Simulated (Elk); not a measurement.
Crystal: MgS (Niningerite).

```
S Mg
1.0
     0.00000    2.60165    2.60165
     2.60165    0.00000    2.60165
     2.60165    2.60165    0.00000
S Mg
1 1
Cartesian
  2.6016 2.6016 2.6016
  0.0000 0.0000 0.0000
```

Base run:

| Item | Value |
| --- | --- |
| Program | Elk 11.2.3 (patched build) |
| Functional | PBE |
| Potentials or basis | APW+lo |
| rgkmax | 8 |
| k mesh | 9 × 9 × 9 |
| Occupations | fermi-dirac, width 0.05 eV |
| Spin | no spin polarisation |

Its results: band gap on the k mesh 2.92 eV, indirect (least direct gap 3.72 eV).

Question: After a change of settings the same cell gave: band gap on the k mesh 4.13 eV, indirect (least direct gap 5.22 eV). Which change was it?
A. functional from PBE to TB-mBJ
B. functional from PBE to LDA
C. functional from PBE to PBEsol

Answer: A.

Caveats: the mesh misses the band edges, which the band path finds closer together; this is a model potential without an energy functional, so only levels have meaning (some runs).

Time and hardware: 4 timed runs behind this (inputs of 2 atoms) needed 8.1 to 33 s of wall time each, on 2 threads of Intel Xeon Platinum 8581C (Emerald Rapids). The hosts were shared, so the times are rough.
